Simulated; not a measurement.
Structure: a 7-atom cell of InCo₃SnS₂ (R-3m) from a materials database, at its r2SCAN minimum. The symmetry is R-3m (No. 166, trigonal); conventional cell a = 5.252 Å, c = 13.527 Å, 15.39 Å³ an atom. Around In lie 6 Co at 2.72 Å and 6 S at 3.12 Å; around Co lie 2 S at 2.15 Å and 2 Sn at 2.63 Å and 2 In at 2.72 Å; around Sn lie 6 Co at 2.63 Å and 2 S at 2.99 Å; around S lie 3 Co at 2.15 Å and 1 Sn at 2.99 Å and 3 In at 3.12 Å.

```
In Co Sn S
1.0
     2.62605    1.51615    4.50886
    -2.62605    1.51615    4.50886
     0.00000   -3.03230    4.50886
In Co Sn S
1 3 1 2
Direct
  0.50000 0.50000 0.50000
  0.00000 0.50000 0.50000
  0.50000 0.50000 0.00000
  0.50000 0.00000 0.50000
  0.00000 0.00000 0.00000
  0.22101 0.22101 0.22101
  0.77899 0.77899 0.77899
```

5 runs of the program on this cell differ in the functional (and in the settings that go with it). Levels are in eV from each run's valence top; v1 is the last filled band, c1 the first empty one.

Run A, mean stress -6.8 GPa (compression positive):

| point | v2 | v1 | c1 | c2 |
| --- | --- | --- | --- | --- |
| Γ | -0.51 | -0.51 | 0.21 | 0.48 |
| T | -0.12 | -0.12 | 0.21 | 0.79 |
| H₂ | -0.48 | -0.35 | 0.52 | 0.71 |

Run B, mean stress +3.4 GPa (compression positive):

| point | v2 | v1 | c1 | c2 |
| --- | --- | --- | --- | --- |
| Γ | -0.54 | -0.54 | 0.23 | 0.47 |
| T | -0.17 | -0.17 | 0.23 | 0.80 |
| H₂ | -0.51 | -0.38 | 0.53 | 0.71 |

Run C, mean stress -1.1 GPa (compression positive):

| point | v2 | v1 | c1 | c2 |
| --- | --- | --- | --- | --- |
| Γ | -1.51 | -1.51 | 0.81 | 1.03 |
| T | -0.03 | -0.03 | 0.80 | 1.60 |
| H₂ | -0.92 | -0.90 | 1.23 | 1.30 |

Run D, mean stress +22.0 GPa (compression positive):

| point | v2 | v1 | c1 | c2 |
| --- | --- | --- | --- | --- |
| Γ | -2.44 | -2.44 | 2.51 | 4.48 |
| T | 0.00 | 0.00 | 4.34 | 6.00 |
| H₂ | -2.51 | -2.25 | 5.62 | 8.00 |

Run E, mean stress -1.2 GPa (compression positive):

| point | v2 | v1 | c1 | c2 |
| --- | --- | --- | --- | --- |
| Γ | -1.63 | -1.63 | 1.47 | 1.62 |
| T | -0.02 | -0.02 | 1.42 | 2.25 |
| H₂ | -0.98 | -0.97 | 1.87 | 1.95 |

**Question.** Match the runs to LDA, PBE, HSE06, PBE0, Hartree-Fock.

**Answer.** A is LDA, B is PBE, C is HSE06, D is Hartree-Fock, E is PBE0. In order of the gap: LDA 0.18, PBE 0.19, HSE06 0.72, PBE0 1.37, Hartree-Fock 2.51 eV.

Calculated for a static, non-magnetic cell.

No spin-orbit coupling is included; it can move band edges with weight on the heavy atoms by tenths of an eV.

The program warns that its thresholds are loose for a hybrid's stress.

The meshes of the hybrids are coarse, so their gaps aren't converged to the digits shown.

Run times: 7 timed runs behind this (inputs of 7 atoms) took 2.1 s to 1.8 min of wall time each (median 16 s), on 4 threads of AMD EPYC 9R45 (Zen 5). Of these: LDA single point, 2.1 s; PBE band structure, 2.5 s; PBE relaxation, 6.4 s; r2SCAN relaxation, 16 s; HSE06 single point, 81 s; PBE0 single point, 82 s. Launch command: `dft run input.yaml --threads 4 --pin off --max-ram 7372MiB --backend cpu --events-out ev --progress --plain --runs-dir out`. Each time covers all that its run computed. The hosts were shared, so the times are rough. The program was a development build.
